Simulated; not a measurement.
A plane-wave DFT run (scalar-relativistic PAW potentials unless the input names others): input and command.

```yaml
crystal:
  lattice:
    - [3.9175984283, 0.0, 0.0]
    - [0.0, 5.5403208292, 0.0]
    - [1.9587992141, 2.7701604146, 1.9587992141]
  atoms:
    - { symbol: In, position: [0.0, 0.0, 0.0] }
    - { symbol: P, position: [0.0, 0.5, 0.0] }
basis:
  ecutwfc: 420
kpoints:
  mp_grid: { grid: [9, 6, 17] }
hamiltonian:
  xc: pbe
scf:
  occupations: { method: gaussian, width: 0.1 }
  mixing: { algorithm: anderson, beta: 0.001, ndim: 1 }
  max_iter: 75
output:
  forces: true
  eigenvalues: true
  stress: true
```

```bash
dft run input.yaml --threads 2 --pin off --max-ram 5120MiB --backend cpu --events-out ev --progress --plain --runs-dir out
```

Abridged log:
```
Warning: crystal.symmetry: narrowed to the stabiliser of the k-point mesh — unitary ops 48 → 2; excluded 46 operations that carry a point of the 9×6×17 mesh (shift [0, 0, 0]) off the mesh (the run samples exactly the mesh kpoints.mp_grid names, as under crystal.symmetry.detect: false, and its converged state has the mesh's symmetry, not the crystal's; ε∞, the Born charges and the force constants of a linear response (`dielectric:` by the response, `phonons.method: dfpt`) are averaged over those of the crystal's operations that the state keeps within a tolerance, where `mesh_tensors`, `unaverag ...
Basis set: ecut = 420 eV, 869 PW (Γ), exchange–correlation on 54×80×54 points (8 copies of the dense FFT grid, shifted against one another)
Bands: 13, of which v1, the nominal top of the filled ones, is band 9 counted from 1 (8 counted from 0)
Symmetry: 2 space group operations
k-points: 460 of 918
SCF iter   1: F=—  HF=-6353.523947 eV  |F-HF|=—  |Δ(HF+E_count)|=         —  Δρ=2.64e-3  dr2=6.17e-3  ethr=1.77e-3  ⟨swp⟩=5.9  Hψ=37779  notcnv=0
SCF iter   2: F=—  HF=-6353.522949 eV  |F-HF|=—  |Δ(HF+E_count)|=   9.98e-4  Δρ=2.69e-3  dr2=6.21e-3  ethr=3.43e-5  ⟨swp⟩=1.6  Hψ=10179  notcnv=0
SCF iter   3: F=—  HF=-6353.522945 eV  |F-HF|=—  |Δ(HF+E_count)|=   3.72e-6  Δρ=2.68e-3  dr2=6.18e-3  ethr=3.43e-5  ⟨swp⟩=1.1  Hψ=6023  notcnv=0
SCF iter   4: F=—  HF=-6353.522940 eV  |F-HF|=—  |Δ(HF+E_count)|=   5.11e-6  Δρ=2.68e-3  dr2=6.18e-3  ethr=3.43e-5  ⟨swp⟩=1.2  Hψ=6067  notcnv=0
SCF iter   5: F=—  HF=-6353.522936 eV  |F-HF|=—  |Δ(HF+E_count)|=   4.14e-6  Δρ=2.68e-3  dr2=6.16e-3  ethr=3.43e-5  ⟨swp⟩=1.1  Hψ=6051  notcnv=0
SCF iter   6: F=—  HF=-6353.522932 eV  |F-HF|=—  |Δ(HF+E_count)|=   3.78e-6  Δρ=2.68e-3  dr2=6.15e-3  ethr=3.42e-5  ⟨swp⟩=1.2  Hψ=6072  notcnv=0
SCF iter   7: F=—  HF=-6353.522929 eV  |F-HF|=—  |Δ(HF+E_count)|=   3.58e-6  Δρ=2.68e-3  dr2=6.14e-3  ethr=3.42e-5  ⟨swp⟩=1.2  Hψ=6059  notcnv=0
SCF iter   8: F=—  HF=-6353.522925 eV  |F-HF|=—  |Δ(HF+E_count)|=   3.35e-6  Δρ=2.67e-3  dr2=6.12e-3  ethr=3.41e-5  ⟨swp⟩=1.1  Hψ=6051  notcnv=0
   ...
SCF iter  29: F=—  HF=-6353.522853 eV  |F-HF|=—  |Δ(HF+E_count)|=   3.38e-6  Δρ=2.62e-3  dr2=5.87e-3  ethr=3.27e-5  ⟨swp⟩=1.1  Hψ=6010  notcnv=0
SCF iter  30: F=—  HF=-6353.522850 eV  |F-HF|=—  |Δ(HF+E_count)|=   3.40e-6  Δρ=2.61e-3  dr2=5.86e-3  ethr=3.26e-5  ⟨swp⟩=1.1  Hψ=6016  notcnv=0
SCF iter  31: F=—  HF=-6353.522846 eV  |F-HF|=—  |Δ(HF+E_count)|=   3.32e-6  Δρ=2.61e-3  dr2=5.85e-3  ethr=3.25e-5  ⟨swp⟩=1.1  Hψ=6008  notcnv=0
SCF iter  32: F=—  HF=-6353.522841 eV  |F-HF|=—  |Δ(HF+E_count)|=   5.73e-6  Δρ=2.61e-3  dr2=5.84e-3  ethr=5.56e-6  ⟨swp⟩=2.3  Hψ=21238  notcnv=0
Mixer restart at iter 32: flushing history
iteration 32: the SCF's residuals had fallen too slowly under its mixing. It goes on by minimising its free energy, and can end on another state than longer mixing would; under `scf.algorithm: density_mixing` no SCF does so, but by `scf.convergence.dm_fallback`
SCF iter  33: F=—  HF=-6353.521518 eV  |F-HF|=—  |Δ(HF+E_count)|=   1.32e-3  Δρ=8.89e-4  dr2=5.43e-4  ethr=5.56e-6  ⟨swp⟩=4.4  Hψ=56404  notcnv=0
SCF iter  34: F=—  HF=-6353.521334 eV  |F-HF|=—  |Δ(HF+E_count)|=   1.84e-4  Δρ=3.15e-5  dr2=4.35e-7  ethr=3.02e-6  ⟨swp⟩=3.9  Hψ=27452  notcnv=0
SCF iter  35: F=-6353.521334 eV  HF=-6353.521334 eV  |F-HF|=1.26e-9  |Δ(HF+E_count)|=   8.34e-8  Δρ=2.26e-6  dr2=2.54e-9  ethr=5.56e-10  ⟨swp⟩=3.1  Hψ=24913  notcnv=0
SCF iter  36: F=-6353.521334 eV  HF=-6353.521334 eV  |F-HF|=1.26e-9  |Δ(HF+E_count)|=  2.36e-11  Δρ=2.26e-6  dr2=2.54e-9  ethr=1.41e-11  ⟨swp⟩=1.6  Hψ=24053  notcnv=0
SCF 1 converged in 36 iterations: F = -6353.521334 eV  dr2 = 2.54e-9
SCF converged after 36 iterations
Free energy (F): -6353.521334 eV
Harris-Foulkes:  -6353.521334 eV  (|F-HF|=1.26e-9)
Internal energy: -6353.514845 eV  (E = F + TS)
E sigma→0 (E₀):  -6353.518090 eV
Entropy (-TS):   -0.006489 eV (-3.245 meV/atom)
Fermi energy:    9.170867 eV
--- Forces (eV/Å), atoms counted from 1 ---
  atom   1  In     0.00000000     0.00000000     0.00000000
  atom   2  P      0.00000000     0.00000000     0.00000000
--- Stress (GPa, compression-positive) ---
       -0.355780       0.035385      -0.055432
        0.035385       0.407331      -0.029952
       -0.055432      -0.029952      -0.158032
  P = ⅓ Tr σ = -0.0355 GPa (-0.355 kbar)
```

One setting here is unusual or wrong in general: mixing far too weak (scf.mixing: not typed → {"algorithm": "anderson", "beta": 0.001, "ndim": 1}). For this cell it did little harm to the result: the run converged in 36 SCF iterations (reference: 7) with an energy at zero smearing within 0.01 meV/atom of the reference's, pressure -0.04 GPa, largest force 0.000 eV/Å, no gap on the mesh. The program drops the symmetry operations that the mesh breaks, which leaves more k-points to solve, 460 here. A reference run from the same start on usual settings converged with pressure -0.04 GPa, largest force 0.000 eV/Å, no gap on the mesh.

Time: 61 s on 2 threads of Intel(R) Xeon(R) Platinum 8259CL CPU @ 2.50GHz (Skylake/Cascade Lake) (shared host), peak memory 0.86 GiB.